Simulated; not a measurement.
Below is a relaxed structure of AlGaAs₂. It was relaxed at this level from a Materials Project cell.

These are results of DFT PBE, scalar-relativistic, plane waves, PAW, not measurements. Cutoff 420 eV, Γ-centred mesh, Gaussian smearing, no spin polarisation.

```
Al Ga As
1.0
     2.02864    1.17124    6.62181
    -2.02864    1.17124    6.62181
     0.00000   -2.34247    6.62181
Al Ga As
1 1 2
Direct
  0.00026 0.00026 0.00026
  0.49986 0.49986 0.49986
  0.87532 0.87532 0.87532
  0.37455 0.37455 0.37455
```

Energies over the elements count from the elements' standard structures at the same level, with no fitted energy shifts.

Question: Find its symmetry and describe it.

Answer: R3m (No. 160), with Al and Ga ordered on zinc blende sites. Conventional cell: a = 4.057 Å, c = 19.865 Å. Al has 4 As at 2.48 Å; around Ga lie 4 As at 2.49 Å; around As on its first site lie 1 Al at 2.48 Å and 3 Ga at 2.49 Å; As on its second site has 3 Al at 2.48 Å and 1 Ga at 2.49 Å.

Question: How far does it lie from the elements in energy?

Answer: −0.417 eV/atom. A negative formation energy is needed for stability but isn't enough: competing phases decide.

Question: Is it a metal?

Answer: No, the gap on the 12×12×12 mesh is 0.68 eV.

The last run used a 12×12×12 mesh for its 4-atom cell and Gaussian smearing of 0.02 eV. Kohn–Sham gaps at this level usually fall short of measured ones. The reference form of As is held partly by dispersion forces, which this level lacks. A structure relaxed within its symmetry needn't be a true minimum.

Wall-clock times with 4 atoms in the input, where recorded: PBE single point, 3.3 s; PBE cell relaxation, 88 s. They ran on one thread of Intel Xeon Platinum 8559C (Emerald Rapids). Launch command: `dft run input.yaml --threads 1 --pin off --max-ram 2560MiB --backend cpu --events-out ev --progress --plain --runs-dir out`. The times give a sense of scale, and aren't a controlled comparison. The hosts were shared, and the program was a development build.
